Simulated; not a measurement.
A crystal relaxed with r2SCAN+rVV10 in a plane-wave code has space group R-3:H (No. 148) and a = 7.424 Å, c = 20.708 Å.

```
atom  site       x       y       z
  Xx    6c  0.0000  0.0000  0.1682
   I   18f  0.3369  0.3310  0.0810
```

r2SCAN gives an indirect gap of 2.28 eV, from k = (0.240, 1/3, 0.406) to Γ–T (0.66 of the way from Γ); the least direct gap is 2.29 eV at Γ–T (0.70 of the way from Γ). Least and direct gap differ so little that the kind isn't settled. A second conduction valley, at F, lies only 39 meV higher, so their order isn't settled. HSE06 gives an indirect gap of 2.62 eV, from T to Γ–T (0.66 of the way from Γ); the least direct gap is 2.63 eV at Γ–T (0.70 of the way from Γ). Least and direct gap differ so little that the kind isn't settled. PBE0 gives an indirect gap of 3.24 eV, from k = (0.240, 1/3, 0.406) to Γ–T (0.66 of the way from Γ); the least direct gap is 3.26 eV at Γ–T (0.70 of the way from Γ). Meshes: r2SCAN 4×4×4, HSE06 2×2×2, PBE0 2×2×2.

Q: Which element is Xx?
A. Sb
B. P
C. As
D. N

A: A. Xx is Sb: an 8-atom cell of SbI3 (R-3) from a materials database. Sb is surrounded by 6 I at 3.00–3.07 Å; I is surrounded by 2 Sb at 3.00–3.07 Å.

No spin polarisation and no zero-point or thermal motion.

Spin-orbit coupling is left out, which matters wherever the heavy atoms make up the band edges.

Where an edge lies off the special points, it is a point of the mesh or the k point where a search put PBE's edge or least direct gap, reused for the other functionals, whose own edges may lie a little apart.

Coordinates of k points refer to the reciprocal vectors of the primitive cell of the runs.

The meshes of the hybrids are coarse, so their gaps aren't converged to the digits shown.

Time and hardware: 7 timed runs behind this (inputs of 8 atoms) took 13 s to 2.9 min of wall time each (median 63 s), on 2 threads of AMD EPYC 7R13 (Zen 3), plus one NVIDIA H100 GPU for 2 of the runs. Of these: PBE band structure, 23 s on 2 threads; r2SCAN single point, 24 s on 2 threads; PBE0 single point, 2.1 min on one NVIDIA H100 GPU, with 2 threads; r2SCAN+rVV10 relaxation, 2.9 min on 2 threads. Each time covers all that its run computed. The hosts were shared with other jobs. The program was a development build.
